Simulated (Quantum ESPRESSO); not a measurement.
Crystal: TaSe2.

```
Ta Se
1.0
     1.73590    1.00222    6.73927
    -1.73590    1.00222    6.73927
     0.00000   -2.00445    6.73927
Ta Se
1 2
Direct
  0.99994 0.99994 0.99994
  0.58417 0.58417 0.58417
  0.74889 0.74889 0.74889
```

Measurements of this composition are mostly on another form, of space group No. 194.

| Property | Result |
| --- | --- |
| Program | Quantum ESPRESSO 7.5 |
| Task | single point |
| Functional | PBE |
| Potentials or basis | SSSP 1.3 efficiency PBE |
| Cutoff | 748 eV |
| Density cutoff | 5987 eV |
| k mesh | 9 × 9 × 9 |
| Occupations | fermi-dirac, width 0.05 eV |
| Spin | no spin polarisation |

On this cell: pressure 0.8 GPa; largest force 0.137 eV/Å; band gap on the k mesh none (metal or under the smearing width).

The same run follows on a disturbed copy (atoms moved at random, drawn with an rms of 0.05 Å):

```
Ta Se
1.0
     1.73590    1.00222    6.73927
    -1.73590    1.00222    6.73927
     0.00000   -2.00445    6.73927
Ta Se
1 2
Direct
  0.00905 0.01219 0.98234
  0.57635 0.59049 0.58871
  0.75619 0.75336 0.73490
```

Question: What does the disturbed cell give?

Answer: The energy (extrapolated to zero smearing) moves by +10.2 meV/atom; pressure 2.1 GPa; largest force 0.693 eV/Å; band gap on the k mesh none (metal or under the smearing width).

Forces on the atoms (eV/Å):
```
Ta  -0.059 -0.548 -0.419
Se   0.116  0.388 -0.230
Se  -0.057  0.160  0.649
```

Stress tensor (GPa, compression positive):
```
 1.79  0.03 -0.64
 0.03  0.69 -0.86
-0.64 -0.86  3.70
```

Time and hardware: of two timed runs behind this (PBE single point; inputs of 3 atoms), the shorter took 2.5 min of wall time and the longer 9.2 min, on 2 MPI ranks of Arm Neoverse V1. Launch command of the longer: `OMP_NUM_THREADS=1 mpirun -n 2 pw.x -nk 2 -in pw.in > pw.out`. The hosts were shared, so the times are rough.
